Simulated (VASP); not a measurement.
The system is In2Ni3S2.

```
In Ni S
1.0
     2.68884    1.55240    4.49403
    -2.68884    1.55240    4.49403
     0.00000   -3.10481    4.49403
In Ni S
2 3 2
Cartesian
  0.0000 0.0000 6.7411
  0.0000 0.0000 0.0000
  1.3444 0.7762 2.2470
  -1.3444 0.7762 2.2470
  0.0000 -1.5524 2.2470
  0.0000 0.0000 9.7487
  0.0000 0.0000 3.7335
```

The cell is a database's computed one.

```yaml
Program: VASP 6.6.1
Task: relaxation of cell and atoms
Functional: LDA
Potentials_or_basis: VASP PAW LDA potentials, release 64 (In_d, Ni, S)
Cutoff: 600 eV
k_mesh: 8 × 8 × 8
Occupations: methfessel-paxton, width 0.1 eV
Spin: no spin polarisation
```

At the start: pressure -6.1 GPa; volume 16.08 Å³/atom.

Question: Where does the relaxation end?

Answer: Over 17 steps the energy falls by 17.7 meV/atom and the volume is 15.13 Å³/atom (-5.9 %); space group R-3m (No. 166, to 0.05 Å).

Step by step:
| step | energy change (eV) | largest force (eV/Å) | pressure (GPa) | volume (Å³) |
| --- | --- | --- | --- | --- |
| 1 | 0.0000 | 0.3153 | -6.14 | 112.55 |
| 2 | -0.0032 | 1.3956 | 6.63 | 102.80 |
| 3 | -0.1037 | 0.4886 | -0.34 | 107.47 |
| 4 | -0.1037 | 0.5072 | -0.27 | 107.37 |
| 5 | -0.1204 | 0.2141 | -0.07 | 106.43 |
| 6 | -0.1231 | 0.0516 | 0.15 | 105.56 |
| 7 | -0.1236 | 0.0218 | 0.20 | 105.80 |
| 8 | -0.1236 | 0.0333 | 0.13 | 105.84 |
| 9 | -0.1236 | 0.0116 | -0.27 | 106.05 |
| 10 | -0.1237 | 0.0066 | -0.13 | 105.97 |
| 11 | -0.1237 | 0.0127 | -0.02 | 105.94 |
| 12 | -0.1237 | 0.0095 | -0.01 | 105.95 |
| 13 | -0.1237 | 0.0079 | -0.03 | 105.96 |
| 14 | -0.1237 | 0.0071 | -0.05 | 105.96 |
| 15 | -0.1237 | 0.0069 | -0.08 | 105.92 |
| 16 | -0.1237 | 0.0061 | 0.17 | 105.82 |
| 17 | -0.1237 | 0.0069 | -0.04 | 105.88 |

Final structure:
```
In Ni S
1.0
     2.63181    1.51947    4.41301
    -2.63181    1.51947    4.41301
     0.00000   -3.03895    4.41301
In Ni S
2 3 2
Direct
  0.50000 0.50000 0.50000
  0.00000 0.00000 0.00000
  0.50000 0.00000 0.00000
  0.00000 0.50000 0.00000
  0.00000 0.00000 0.50000
  0.72093 0.72093 0.72093
  0.27907 0.27907 0.27907
```

Caveat: the run has no spin polarisation.

Timing: the LDA cell relaxation behind this (7 atoms in its input) needed 35 min on 2 MPI ranks of Intel Xeon Platinum 8259CL (Skylake/Cascade Lake). Launch command: `mpirun -np 2 vasp_std > vasp.out`. The host was shared with other jobs.
